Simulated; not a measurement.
CuI (started from an entry of an open crystallographic database), relaxed with r2SCAN in a PAW code. Space group P6_3mc (No. 186), hexagonal; conventional cell a = 4.247 Å, c = 7.000 Å, 27.33 Å³ an atom. Around Cu lie 4 I at 2.61 Å; around I lie 4 Cu at 2.61 Å.

The axes x, y and z are those of this cell:
```
Cu I
1.0
     4.24695    0.00000    0.00000
    -2.12348    3.67797    0.00000
     0.00000    0.00000    6.99966
Cu I
2 2
Direct
  0.33333 0.66667 0.00641
  0.66667 0.33333 0.50641
  0.33333 0.66667 0.37859
  0.66667 0.33333 0.87859
```

Unstrained: With PBE the gap is 1.211 eV and direct, at Γ. The r2SCAN gap is direct at Γ: 1.715 eV. The HSE06 gap is direct at Γ: 2.707 eV. Meshes: PBE 12×12×4, r2SCAN 12×12×4, HSE06 6×6×4. Strains are changes of length per length. After each strain the atoms were relaxed again with r2SCAN within the symmetry that the strain leaves, so tilts or polar shifts that break it weren't tested; points keep the names that they have in the unstrained zone. No spin polarisation and no zero-point or thermal motion.

**Question.** Estimate what uniaxial +1.17 % along z, other directions held does to the gap.

**Answer.** PBE: the gap goes from 1.211 to 1.164 eV (-0.047 eV); with r2SCAN the top three valence levels at Γ, grouped 2+1 from the top over 80 meV, become 2+1 over 89 meV. r2SCAN: the gap goes from 1.715 to 1.663 eV (-0.052 eV). HSE06: the gap goes from 2.707 to 2.663 eV (-0.044 eV). The r2SCAN energy rises by 0.9 meV an atom.

**Question.** Apply isotropic -0.38 % on every length. How far does the gap move, against the unstrained cell?

**Answer.** PBE: the gap goes from 1.211 to 1.244 eV (+0.033 eV). r2SCAN: the gap goes from 1.715 to 1.750 eV (+0.035 eV). HSE06: the gap goes from 2.707 to 2.732 eV (+0.025 eV). The r2SCAN energy rises by 0.4 meV an atom.

**Question.** Apply epitaxial +2.91 % in the xy plane, free normal strain -1.89 %. How far does the gap move, against the unstrained cell?

**Answer.** PBE: the gap goes from 1.211 to 1.144 eV (-0.067 eV); with r2SCAN the top three valence levels at Γ, grouped 2+1 from the top over 80 meV, become 2+1 over 50 meV. r2SCAN: the gap goes from 1.715 to 1.640 eV (-0.075 eV). HSE06: the gap goes from 2.707 to 2.674 eV (-0.033 eV). The r2SCAN energy rises by 11.3 meV an atom.

**Question.** Apply uniaxial +3.79 % along x, other directions held. How far does the gap move, against the unstrained cell?

**Answer.** PBE: the gap goes from 1.211 to 1.101 eV (-0.110 eV); with r2SCAN the top three valence levels at Γ, grouped 2+1 from the top over 80 meV, become 1+1+1 over 77 meV. r2SCAN: the gap goes from 1.715 to 1.598 eV (-0.117 eV). The r2SCAN energy rises by 7.7 meV an atom.

Spin-orbit coupling is left out, which matters wherever the heavy atoms make up the band edges.

The meshes of the hybrids are coarse, so their gaps aren't converged to the digits shown.

The splittings at Γ are without spin-orbit coupling, which regroups them where it is of like size or larger.

Wall time of the runs with 4 atoms in the input: PBE single point (5 runs), 9.8 to 22 s each; r2SCAN single point (5 runs), 17 to 48 s each; HSE06 single point (4 runs), 3.2 to 3.6 min each. They ran on 4 threads of Intel Xeon Platinum 8259CL (Skylake/Cascade Lake). Launch command: `dft run input.yaml --threads 4 --pin off --max-ram 4608MiB --backend cpu --events-out ev --progress --plain --runs-dir out`. The times give a sense of scale, and aren't a controlled comparison. The hosts were shared with other jobs. The program was a development build.
